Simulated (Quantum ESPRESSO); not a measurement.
# Pd: equation of state with LDA

Crystal: Pd.

```xyz
1
Lattice="-1.5723 1.5723 1.5723 1.5723 -1.5723 1.5723 1.5723 1.5723 -1.5723" Properties=species:S:1:pos:R:3 pbc="T T T"
Pd    0.0000    0.0000    0.0000
```

This isn't the form of Pd at room conditions, which is fcc.

```json
{"Program": "Quantum ESPRESSO 7.5", "Task": "equation of state", "Functional": "LDA", "Potentials or basis": "GBRV 1.5 LDA", "Cutoff": "612 eV", "Density cutoff": "4898 eV", "k mesh": "12 × 12 × 12", "Occupations": "fermi-dirac, width 0.05 eV", "Spin": "no spin polarisation", "Form of the LDA correlation": "PZ81", "Mixing beta": "0.5", "Most SCF iterations": "120", "SCF threshold": "2e-10 Ry"}
```

```
Equilibrium volume : 14.32 Å³/atom (rough: see the caveat)
Bulk modulus       : 224 GPa (rough)
```

Energy against volume, from the lowest point:
```
volume (Å³/atom)  energy (meV/atom)
          14.614               0.00
          14.925              12.20
          15.236              31.58
          15.547              57.19
          15.858              88.29
          16.169             123.86
          16.480             163.60
```

All runs of the series together: 25 s on 2 threads of Arm Neoverse V2, with other jobs on the host.

Caveat: the minimum lies near or beyond the end of the volumes run.
